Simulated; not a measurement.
# Vacancy hop by nudged elastic band: CaTl

The input file (plane waves):

```yaml
crystal:
  lattice:
    - [7.718256, 0.0, 0.0]
    - [0.0, 7.718256, 0.0]
    - [0.0, 0.0, 7.718256]
  atoms:
    - { symbol: Ca, position: [0.00032884, -0.00139123, -0.00116987] }
    - { symbol: Tl, position: [0.24860328, 0.24804067, 0.24780047] }
    - { symbol: Ca, position: [0.00039776, -0.00229768, 0.4986745] }
    - { symbol: Tl, position: [0.25009991, 0.24988068, 0.74504827] }
    - { symbol: Ca, position: [-0.00341223, 0.50305494, -0.00020593] }
    - { symbol: Tl, position: [0.25117452, 0.75033418, 0.24662377] }
    - { symbol: Ca, position: [-0.00136098, 0.50085844, 0.49695443] }
    - { symbol: Tl, position: [0.25132864, 0.75320495, 0.75103565] }
    - { symbol: Ca, position: [0.50130882, -0.00187142, -0.00068431] }
    - { symbol: Ca, position: [0.50001269, -0.00160139, 0.50227897] }
    - { symbol: Tl, position: [0.74925867, 0.25123639, 0.75111986] }
    - { symbol: Ca, position: [0.49799946, 0.49508827, -0.0047329] }
    - { symbol: Tl, position: [0.75221128, 0.74856597, 0.24703091] }
    - { symbol: Ca, position: [0.49677929, 0.49864162, 0.49857363] }
    - { symbol: Tl, position: [0.74858065, 0.75343854, 0.75235014] }
kpoints:
  mp_grid: { grid: [2, 2, 2] }
magnetization:
  spin_polarized: false
scf:
  occupations: { method: gaussian, width: 0.1 }
hamiltonian:
  pseudopotentials: { kind: paw }
  xc: pbe
basis:
  ecutwfc: 420
neb:
  images: 5
  relax_end_points: true
  climbing: true
  f_tol: 0.1
  max_iterations: 40
  order_check: false
  final_atoms:
    - { symbol: Ca, position: [0.00032884, -0.00139123, -0.00116987] }
    - { symbol: Tl, position: [0.24860328, 0.24804067, 0.24780047] }
    - { symbol: Ca, position: [0.00039776, -0.00229768, 0.4986745] }
    - { symbol: Tl, position: [0.25009991, 0.24988068, 0.74504827] }
    - { symbol: Ca, position: [-0.00341223, 0.50305494, -0.00020593] }
    - { symbol: Tl, position: [0.25117452, 0.75033418, 0.24662377] }
    - { symbol: Ca, position: [-0.00136098, 0.50085844, 0.49695443] }
    - { symbol: Tl, position: [0.25132864, 0.75320495, 0.75103565] }
    - { symbol: Ca, position: [0.50130882, -0.00187142, -0.00068431] }
    - { symbol: Ca, position: [0.50001269, -0.00160139, 0.50227897] }
    - { symbol: Tl, position: [0.74894041, 0.25119157, 1.24919549] }
    - { symbol: Ca, position: [0.49799946, 0.49508827, -0.0047329] }
    - { symbol: Tl, position: [0.75221128, 0.74856597, 0.24703091] }
    - { symbol: Ca, position: [0.49677929, 0.49864162, 0.49857363] }
    - { symbol: Tl, position: [0.74858065, 0.75343854, 0.75235014] }
```

The command:

```bash
dft run input.yaml --threads 4 --pin off --max-ram 8192MiB --backend cpu --events-out ev --progress --plain --runs-dir out
```

Origin of the cell: a database entry, scaled a little.

The cell is 2×2×2 cells of CaTl with one Tl taken out; atom 11 (Tl) hops into the empty site, 3.84 Å away before the end points are relaxed. All atoms were shaken by about 0.02 Å first.

Output (shortened):

```
Warning: neb: disabling space-group detection — the band's intermediate images generally break the endpoint symmetry, so no spatial operation reduces the k-mesh or symmetrises the density, ex […]
Pseudopotentials: kind: paw
Pseudopotential: Ca, paw, valence charge 10, recommended cutoff 420 eV (normal), Ca.paw
Pseudopotential: Tl, paw, valence charge 13, recommended cutoff 420 eV (normal), Tl.paw
Functional definition: PBE
  exchange = pbe_x(kappa = kappa, mu = beta*pi^2/3)
  correlation = pbe_c(beta = beta)
parallel-image band execution: 4 concurrent image workers
NEB image 0
Crystal: 15 atoms, lattice volume = 459.788 Å³
Basis set: ecut = 420 eV, 9045 PW (Γ), exchange–correlation on 108×108×108 points (8 copies of the dense FFT grid, shifted against one another)
Bands: 103, of which v1, the nominal top of the filled ones, is band 86 counted from 1 (85 counted from 0)
[… 6 lines left out …]
Initial density: superposition of atomic densities (neutral atoms: chi_scale 0, normalization atom), corrected by the library's trained network
Functional: x = pbe(κ = 0.804, μ = 0.219515), c = pbe(β = 0.066725)
SCF iter   1: F=—  HF=-94648.102153 eV  Δρ=2.02e-3  dr2=7.14e-2
SCF iter   2: F=—  HF=-94648.101924 eV  Δρ=1.21e-3  dr2=2.06e-2
SCF iter   3: F=—  HF=-94648.100768 eV  Δρ=4.04e-4  dr2=2.56e-3
[… 3 lines left out …]
SCF iter   7: F=—  HF=-94648.100983 eV  Δρ=1.29e-5  dr2=1.86e-6
SCF iter   8: F=—  HF=-94648.100983 eV  Δρ=3.54e-6  dr2=1.02e-7
SCF iter   9: F=-94648.100983 eV  HF=-94648.100983 eV  Δρ=9.88e-7  dr2=6.67e-9
NEB iter   1: max|band force component| = 2.083e0 eV/Å  barrier→ = 3.3473 eV  barrier← = 3.3352 eV  Δτ_max = 0.2000 Å  (64 SCF iters)
NEB iter   2: max|band force component| = 6.529e-1 eV/Å  barrier→ = 2.0043 eV  barrier← = 1.9922 eV  Δτ_max = 0.1405 Å  (45 SCF iters)
NEB iter   3: max|band force component| = 5.365e-1 eV/Å  barrier→ = 1.6656 eV  barrier← = 1.6535 eV  Δτ_max = 0.1989 Å  (43 SCF iters)
NEB iter   4: max|band force component| = 3.255e-1 eV/Å  barrier→ = 1.4783 eV  barrier← = 1.4662 eV  CI = image 3  Δτ_max = 0.1997 Å  (43 SCF iters)
NEB iter   5: max|band force component| = 1.378e-1 eV/Å  barrier→ = 1.4432 eV  barrier← = 1.4311 eV  CI = image 3  Δτ_max = 0.0600 Å  (43 SCF iters)
NEB iter   6: max|band force component| = 7.358e-2 eV/Å  barrier→ = 1.4190 eV  barrier← = 1.4069 eV  CI = image 3  Δτ_max = 0.0315 Å  (38 SCF iters)
NEB iter   7: max|band force component| = 1.071e-1 eV/Å  barrier→ = 1.4137 eV  barrier← = 1.4017 eV  CI = image 3  Δτ_max = 0.0744 Å  (7 SCF iters)
NEB iter   8: max|band force component| = 7.867e-2 eV/Å  barrier→ = 1.4120 eV  barrier← = 1.4000 eV  CI = image 3  Δτ_max = 0.0000 Å  (38 SCF iters)
--- NEB band (7 images, 8 band iterations, 321 SCF iterations, 150 more in tests of the images' electronic states and relaxations of end points) ---
  forward barrier  = 1.412041 eV
  backward barrier = 1.399978 eV
  lagrangian_above_aufbau_ev (what the smearing adds, to first order; not taken off the barriers): saddle image -0.039666 eV, end points -0.027043 and -0.034778 eV
  climbing image's point = of an order that was not read
  energies are F+E_penalty+E_count in eV, relative to image 0
  image     s (Å)  Δ vs image 0  max|band force component| (eV/Å)
      0    0.0000      0.000000                                 —
      1    0.8407      0.112224                          7.101e-2
      2    1.6813      0.778740                          3.780e-2
  *   3    2.5221      1.412041                          1.471e-2
      4    3.3924      0.748430                          5.001e-2
      5    4.2627      0.083182                          7.867e-2
      6    5.1334      0.012063                                 —
```

The converged band:

```json
{"image": "0", "path over all atoms (Å)": "0.00", "ΔF (eV)": "0.000", "Tl x": "5.63", "y": "1.81", "z (Å)": "5.79"}
{"image": "1", "path over all atoms (Å)": "0.84", "ΔF (eV)": "0.112", "Tl x": "5.68", "y": "1.93", "z (Å)": "6.16"}
{"image": "2", "path over all atoms (Å)": "1.68", "ΔF (eV)": "0.779", "Tl x": "5.77", "y": "2.02", "z (Å)": "6.88"}
{"image": "3", "path over all atoms (Å)": "2.52", "ΔF (eV)": "1.412", "Tl x": "5.78", "y": "2.04", "z (Å)": "7.70"}
{"image": "4", "path over all atoms (Å)": "3.39", "ΔF (eV)": "0.748", "Tl x": "5.80", "y": "2.02", "z (Å)": "8.56"}
{"image": "5", "path over all atoms (Å)": "4.26", "ΔF (eV)": "0.083", "Tl x": "5.92", "y": "2.05", "z (Å)": "9.30"}
{"image": "6", "path over all atoms (Å)": "5.13", "ΔF (eV)": "0.012", "Tl x": "5.93", "y": "2.11", "z (Å)": "9.61"}
```

Relaxed start, forces in eV/Å:

```xyz
15
Lattice="7.718 0.000 0.000 0.000 7.718 0.000 0.000 0.000 7.718" Properties=species:S:1:pos:R:3:forces:R:3 pbc="T T T" image=0
Ca   -0.059    0.151   -0.027   -0.004    0.004    0.007
Tl    1.935    1.905    2.129    0.001   -0.003   -0.008
Ca   -0.075    0.020    3.855    0.002   -0.006   -0.002
Tl    2.132    2.085    5.586    0.005   -0.002   -0.003
Ca   -0.016    3.726   -0.030   -0.003   -0.002    0.005
Tl    1.712    5.926    1.709   -0.001    0.010    0.005
Ca   -0.044    3.827    3.822   -0.001    0.003    0.000
Tl    2.076    5.574    5.875    0.003   -0.004   -0.006
Ca    3.798    0.096    0.121    0.001    0.002    0.004
Ca    3.874   -0.061    3.791   -0.003    0.001   -0.004
Tl    5.628    1.813    5.785   -0.002   -0.002    0.002
Ca    3.927    3.750    0.128    0.003   -0.003    0.003
Tl    5.956    5.705    1.765    0.002    0.001   -0.004
Ca    4.029    3.855    3.732   -0.002   -0.003   -0.002
Tl    5.597    5.970    5.990   -0.001    0.003    0.004
```

Highest image (3), forces in eV/Å:

```xyz
15
Lattice="7.718 0.000 0.000 0.000 7.718 0.000 0.000 0.000 7.718" Properties=species:S:1:pos:R:3:forces:R:3 pbc="T T T" image=3
Ca    0.195   -0.141   -0.045    0.009   -0.012   -0.002
Tl    1.877    1.829    2.063   -0.003   -0.011    0.000
Ca   -0.132    0.041    3.956    0.001   -0.013    0.002
Tl    1.983    1.934    5.651    0.004    0.003    0.002
Ca    0.266    4.035   -0.057    0.002    0.011   -0.001
Tl    1.806    5.890    2.249    0.002    0.000   -0.006
Ca   -0.085    3.787    3.870    0.009    0.005    0.001
Tl    2.042    5.759    5.435   -0.004    0.010    0.000
Ca    3.651   -0.142   -0.003   -0.006   -0.013    0.005
Ca    3.979    0.028    3.814   -0.003   -0.008    0.001
Tl    5.782    2.035    7.703    0.001    0.015   -0.011
Ca    3.582    4.036    0.041   -0.006    0.006    0.009
Tl    5.938    5.750    1.793    0.000    0.000    0.002
Ca    3.952    3.774    3.775   -0.005    0.009    0.004
Tl    5.632    5.726    5.909   -0.001   -0.001   -0.005
```

Relaxed end, forces in eV/Å:

```xyz
15
Lattice="7.718 0.000 0.000 0.000 7.718 0.000 0.000 0.000 7.718" Properties=species:S:1:pos:R:3:forces:R:3 pbc="T T T" image=6
Ca   -0.118    0.115   -0.130    0.001   -0.002    0.003
Tl    1.760    1.716    2.116    0.001   -0.010    0.001
Ca   -0.180   -0.048    3.929   -0.001   -0.002    0.001
Tl    1.899    1.785    5.584   -0.005    0.009   -0.007
Ca    0.048    3.772   -0.183    0.000   -0.001   -0.001
Tl    1.778    5.948    1.762   -0.003    0.002   -0.002
Ca   -0.001    3.862    3.929   -0.001    0.000    0.001
Tl    2.118    5.919    6.009    0.006   -0.002    0.004
Ca    3.932    0.173    0.035    0.001    0.000    0.000
Ca    3.933   -0.006    3.850   -0.001   -0.001    0.001
Tl    5.932    2.110    9.610   -0.006    0.004   -0.002
Ca    3.861    3.770   -0.007    0.001    0.000   -0.001
Tl    6.007    5.588    1.753    0.003    0.001    0.004
Ca    3.900    3.815    3.890    0.004   -0.002    0.005
Tl    5.598    5.822    5.928   -0.002    0.004   -0.008
```

Barrier of this path: 1.41 eV forwards, 1.40 eV backwards, after 8 band iterations.

Caveats: no moments, though an odd count or open d shells may carry them; no spin-orbit coupling, though heavy elements are present; the k mesh is coarse if the cell is a metal; a small cell with a neutral vacancy and no spin, whose shape can make like sites unlike; the cell is held at a rescaled volume, and strain moves barriers; the hop was drawn among near neighbours and need not be the easiest path; few images and a loose tolerance, and neither the top nor the ends were tested for their order.

The run took 6.2 min on 4 threads of Arm Neoverse V2 (shared host), peak memory 2.5 GiB, from the program's own first density.
